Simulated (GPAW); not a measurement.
Runs of GPAW 26.7.0 on AgAu. It takes space group R-3m (No. 166, trigonal). The conventional cell has a = 2.915 Å, b = 2.915 Å, c = 14.192 Å, α = 90.00°, β = 90.00°, γ = 120.00°. Au (site symmetry -3m) has 6 Ag at 2.90 Å and 6 Au at 2.92 Å as nearest neighbours. Ag (site symmetry -3m) has 6 Au at 2.90 Å and 6 Ag at 2.92 Å as nearest neighbours. The cell comes from a database or a generator and needn't be the stable form of this composition.

```tsv
task	level	potentials or basis	k mesh	band path	band points	mesh quality	pressure (GPa)	V0 of scaled cells (Å³/atom)	B0 (GPa)
band structure	PBEsol	PAW data sets generated in the run's folder for this functional, pw	7 × 7 × 7	GLB1,BZGX,QFP1Z,LP	60	coarse	-3.6	-	-
equation of state	PBEsol	PAW data sets generated in the run's folder for this functional, pw	7 × 7 × 7	-	-	coarse	-	(b)	(a)
band structure	LDA	the program's PAW data sets (release 1.2.1) made for this functional, pw	7 × 7 × 7	GLB1,BZGX,QFP1Z,LP	60	coarse	-8.0	-	-
single point	PBEsol	PAW data sets generated in the run's folder for this functional, pw	11 × 11 × 11	-	-	not flagged	-3.6	-	-
equation of state	LDA	the program's PAW data sets (release 1.2.1) made for this functional, pw	7 × 7 × 7	-	-	coarse	-	16.44	164
```

Alike in all rows: no spin polarisation; cell as given; cutoff (eV) 600; smearing fermi-dirac 0.05 eV.

Estimate the missing entries.

(a) 145; (b) 16.95.

Caveats: some runs use coarse meshes; with these Cu and Au data sets, volumes or pressures lay over 1.5 % or 2 GPa off other programs in two to four cells of ten; the cell was scaled at fixed shape and fractional positions, which overstates the stiffness of a crystal with free parameters, most of all of layers and chains (some runs).

Not every run made on this cell is shown here.

Wall-clock times with 2 atoms in the input: LDA band structure, 1.7 min; PBEsol band structure, 1.8 min; PBEsol single point, 3.2 min; LDA equation of state, 6.3 min; PBEsol equation of state, 14 min. They ran on one thread of Arm Neoverse V2 or Intel Xeon at 2.5 GHz (Skylake/Cascade Lake). The times give a sense of scale, and aren't a controlled comparison. The hosts were shared with other jobs, which can slow a run.
